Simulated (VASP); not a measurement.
CeAs under changes of volume

One of the cells (28.374 Å³/atom); the others are scaled copies at fixed shape and fractional positions:

```xyz
2
Lattice="0.0000 3.0501 3.0501 3.0501 0.0000 3.0501 3.0501 3.0501 0.0000" Properties=species:S:1:pos:R:3 pbc="T T T"
Ce    0.0000    0.0000    0.0000
As    3.0501    3.0501    3.0501
```

- Program: VASP 6.6.1
- Functional: PBE
- Potentials or basis: VASP PAW PBE potentials, release 64 (Ce, As)
- Cutoff: 520 eV
- k mesh: 8 × 8 × 8
- Occupations: fermi-dirac, width 0.05 eV
- Spin: collinear spin, ferromagnetic start
- Starting moments: [1.0, 0.0] μB

```csv
volume (Å³/atom),energy over the lowest point (meV/atom),pressure (GPa),moment (μB per cell)
26.149,3.11,1.6,0.69
26.705,0.00,0.2,0.72
27.262,1.28,-1.0,0.76
28.374,?,?,?
28.931,25.87,-3.9,0.86
29.487,40.04,-4.6,0.87
```

**Question.** What does the run at 28.374 Å³/atom give?

**Answer.** Energy over the lowest point 14.58 meV/atom; pressure -3.0 GPa; moment 0.83 μB per cell.

Worked out: A Birch-Murnaghan fit of order 3 (a polynomial in V^(-2/3)) to the other rows has its minimum at 26.82 Å³/atom with B0 = V·E''(V) = 57 GPa and B' = 4.1. It gives 14.49 meV/atom at 28.374 Å³/atom, against the run's 14.58, and -dE/dV = -2.9 GPa, against -3.0. A parabola through the other rows of the moment, of slope 0.051 μB per Å³/atom there, gives 0.82 μB, against the run's 0.83.

Energies are extrapolated to zero smearing.

Caveats: the magnetic or orbital state may not be the lowest; without U or exact exchange the f levels are misplaced, which can close gaps and shift moments and volumes.

Run times: 6 timed runs behind this (PBE equation of state; inputs of 2 atoms) took 70 to 98 s of wall time each (median 80 s), on one MPI rank of Intel Xeon Platinum 8488C (Sapphire Rapids). Launch command: `mpirun -np 1 vasp_std > vasp.out`. The hosts were shared, so the times are rough.
